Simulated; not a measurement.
The system is GaIr.

```
CELL_PARAMETERS angstrom
3.00400 0.00000 0.00000
0.00000 3.00400 0.00000
0.00000 0.00000 3.00400
ATOMIC_POSITIONS crystal
Ir 0.50000 0.50000 0.50000
Ga 0.00000 0.00000 0.00000
```

| Property | Result |
| --- | --- |
| Program | unnamed code |
| Task | single point |
| Functional | PBE |
| Potentials or basis | built-in PAW |
| Cutoff | 420 eV (not typed: the program's choice for these potentials) |
| k mesh | 9 × 9 × 9 |
| Occupations | fermi-dirac, width 0.05 eV |
| Spin | no spin polarisation |

On this cell: pressure 12.9 GPa; largest force zero by symmetry; band gap on the k mesh none (metal or under the smearing width).

The same run follows on a disturbed copy (atoms moved at random, drawn with an rms of 0.05 Å):

```
Ir Ga
1.0
     3.00400    0.00000    0.00000
     0.00000    3.00400    0.00000
     0.00000    0.00000    3.00400
Ir Ga
1 1
Direct
  0.50663 0.50053 0.48150
  0.99416 0.98472 0.98297
```

Task: What changes?

Result: The energy (extrapolated to zero smearing) moves by +6.5 meV/atom; pressure 13.3 GPa; largest force 0.428 eV/Å; band gap on the k mesh none (metal or under the smearing width).

Forces in eV/Å, atoms in the order of the input:
```
Ir  -0.265 -0.335  0.031
Ga   0.265  0.335 -0.031
```

Stress tensor (GPa, compression positive):
```
13.25  0.46 -0.04
 0.46 13.18 -0.05
-0.04 -0.05 13.36
```

Run times: of two timed runs behind this (PBE single point; inputs of 2 atoms), the shorter took 0.72 s of wall time and the longer 5.9 s, on 2 threads of AMD EPYC 7R43 (Zen 3). Launch command: `dft run input.yaml --threads 2 --pin off --max-ram 5120MiB --backend cpu --events-out ev --progress --plain --runs-dir out`. The hosts were shared, so the times are rough. The program was a development build.
